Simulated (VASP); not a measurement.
Here is a VASP 6.6.1 calculation.

The input INCAR:

```
PREC     = Accurate       # precision mode
ENCUT    = 520            # plane-wave cutoff, eV
EDIFF    = 1E-6           # SCF threshold, eV
ISMEAR   = 0              # smearing method
SIGMA    = 0.05           # smearing width, eV
LREAL    = False          # projectors in reciprocal space
LASPH    = True           # aspherical terms in the spheres
NELM     = 150            # most SCF steps
ALGO     = Normal         # electronic algorithm
ISIF     = 2              # what is computed and relaxed
LWAVE    = False          # write WAVECAR
LCHARG   = False          # write CHGCAR
ISPIN    = 2              # spin polarisation
MAGMOM   = 1 0 0          # initial moments
LORBIT   = 11             # projections on sites
LMAXMIX  = 6              # l up to which the mixer works
LDAU     = True           # DFT+U
LDAUTYPE = 2            
LDAUL    = 3 -1           # shell
LDAUU    = 4 0            # U, eV
LDAUJ    = 0 0          
LDAUPRINT= 1            
GGA      = PE             # functional
NBANDS   = 24             # bands
```

The input KPOINTS:

```
regular mesh
0
Gamma
  6 6 6
```

The input POSCAR:

```
PrO2
1.0
    0.0000000000      2.7010010000      2.7010010000
    2.7010010000      0.0000000000      2.7010010000
    2.7010010000      2.7010010000      0.0000000000
Pr O
1 2
Direct
    0.0000000000      0.0000000000      0.0000000000
    0.2500000000      0.2500000000      0.2500000000
    0.7500000000      0.7500000000      0.7500000000
```

Potentials or basis: VASP PAW PBE potentials, release 64 (Pr, O).

The run is started by

```console
$ cat potpaw_PBE.64/Pr/POTCAR potpaw_PBE.64/O/POTCAR > POTCAR
$ mpirun -np 1 vasp_std > vasp.out
```

Problem. Estimate the net moment.

Solution. 1.00 μB per cell.

Problem. Predict the site moments.

Solution. Pr +1.34; O -0.20 μB.

Eigenvalues of the final occupation matrices:
| site | spin | trace | eigenvalues |
| --- | --- | --- | --- |
| site 1 f | 1 | 1.58 | 0.02 0.02 0.02 0.14 0.46 0.46 0.46 |
| site 1 f | 2 | 0.20 | 0.02 0.02 0.02 0.02 0.02 0.02 0.08 |

Caveat: the magnetic or orbital state may not be the lowest; spin-orbit coupling is left out, which moves the levels of the heavy elements. The state reached can hang on the start; a lower one may exist.

**Measured values to compare with.**

From “Strengths of covalent bonds in LnO2 determined from O K-edge XANES spectra using a Hubbard model”, 2023, pmc:10646950, for a powder of PrO2: band gap 2 ± 0.05 eV (optical).

A measured gap of PrO2 is 2 eV (optical; powder; “Strengths of covalent bonds in LnO2 determined from O K-edge XANES spectra using a Hubbard model”, 2023, pmc:10646950); the calculated 0.00 eV misses it by -2.00 eV. So large a miss can be the level of theory's own, or it may mean another phase, state or a wrong row. Spin-orbit coupling on Pr is left out. The value is that of PBE+U on a finite k mesh, which can miss the band edges, without temperature or zero-point motion. The run's magnetic order (collinear spin, typed start) needn't be the measured crystal's. The cell is a database's relaxed one, not the measured one, which moves gaps too.

The PBE+U single point behind this (3 atoms in its input) needed 2.6 min on one MPI rank of AMD EPYC 7R13 (Zen 3). The host was shared with other jobs, which can slow a run.
